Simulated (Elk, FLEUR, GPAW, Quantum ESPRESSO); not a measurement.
## Ag: 5 runs at one level of theory

```
Ag
1.0
     0.00000    2.04275    2.04275
     2.04275    0.00000    2.04275
     2.04275    2.04275    0.00000
Ag
1
Cartesian
  0.0000 0.0000 0.0000
```

Alike in all runs: task equation of state; functional PBEsol; k mesh 11 × 11 × 11; occupations fermi-dirac, width 0.05 eV; no spin polarisation; no spin-orbit coupling.

```csv
program and potentials,plane-wave cutoff (eV),notes,equilibrium volume (Å³/atom),bulk modulus (GPa)
"Quantum ESPRESSO, PseudoDojo 0.4 SR PBEsol stringent",1116,-,?,?
"Elk, all-electron APW+lo, large basis",-,-,16.60,120.2
"GPAW, PAW data sets generated for this functional",600,-,16.61,119.3
"Quantum ESPRESSO, GBRV 1.5 PBEsol",612,-,16.65,120.6
"FLEUR, all-electron, FLAPW",-,-,16.60,121.3
```

**Question.** Estimate from the other rows what the run with Quantum ESPRESSO, PseudoDojo 0.4 SR PBEsol stringent gave.

**Answer.** Equilibrium volume 16.62 Å³/atom; bulk modulus 120.4 GPa. The other rows, which needn't bracket it: equilibrium volume 16.60 to 16.65; bulk modulus 119.3 to 121.3.

Time and hardware: 4 of the runs behind this needed 44 to 77 s of wall time each, on 1 to 4 threads of Arm Neoverse V1 or Arm Neoverse V2. The hosts were shared with other jobs, which can slow a run. The version of Quantum ESPRESSO was 7.5.
